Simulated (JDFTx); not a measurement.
Li2S:

```
S Li
1.0
     0.00000    2.84450    2.84450
     2.84450    0.00000    2.84450
     2.84450    2.84450    0.00000
S Li
1 2
Direct
  0.00000 0.00000 0.00000
  0.75000 0.75000 0.75000
  0.25000 0.25000 0.25000
```

```yaml
Program: JDFTx 1.7.0 (patched build)
Task: relaxation of cell and atoms
Functional: PBE
Dispersion: D3(BJ)
Potentials_or_basis: PseudoDojo-SR-PBE-0.5-standard with smoothed tails
Cutoff: 1007 eV
Density_cutoff: 8055 eV
k_mesh: 8 × 8 × 8
Occupations: fermi-dirac, width 0.05 eV
Spin: no spin polarisation
```

At the start: pressure -2.6 GPa; volume 15.34 Å³/atom.

**Question.** How do energy, volume and symmetry change on relaxing?

**Answer.** Over 6 steps the energy falls by 8.2 meV/atom and the volume is 14.40 Å³/atom (-6.2 %); space group Fm-3m (No. 225, to 0.05 Å).

The path:
```csv
step,energy change (eV),largest force (eV/Å),pressure (GPa),volume (Å³)
1,0.0000,0.0000,-2.63,46.03
2,-0.0087,0.0000,-2.15,45.45
3,-0.0245,0.0000,0.10,43.10
4,-0.0245,0.0000,0.00,43.19
5,-0.0245,0.0000,0.00,43.19
6,-0.0245,0.0000,0.00,43.19
```

Final structure:
```yaml
crystal:
  lattice:
    - [0.00000, 2.78479, 2.78479]
    - [2.78479, 0.00000, 2.78479]
    - [2.78479, 2.78479, 0.00000]
  atoms:
    - { symbol: S, position: [0.00000, 0.00000, 0.00000] }
    - { symbol: Li, position: [0.75000, 0.75000, 0.75000] }
    - { symbol: Li, position: [0.25000, 0.25000, 0.25000] }
```

Caveat: the plane waves are those of the starting cell, so after so large a change of volume the result is rough.

The PBE+D3(BJ) cell relaxation behind this (3 atoms in its input) took 4 min on one thread of Arm Neoverse V2. Launch command: `jdftx -c 1 -i Li2S.in -o Li2S.out`. The host was shared, so the time is rough.
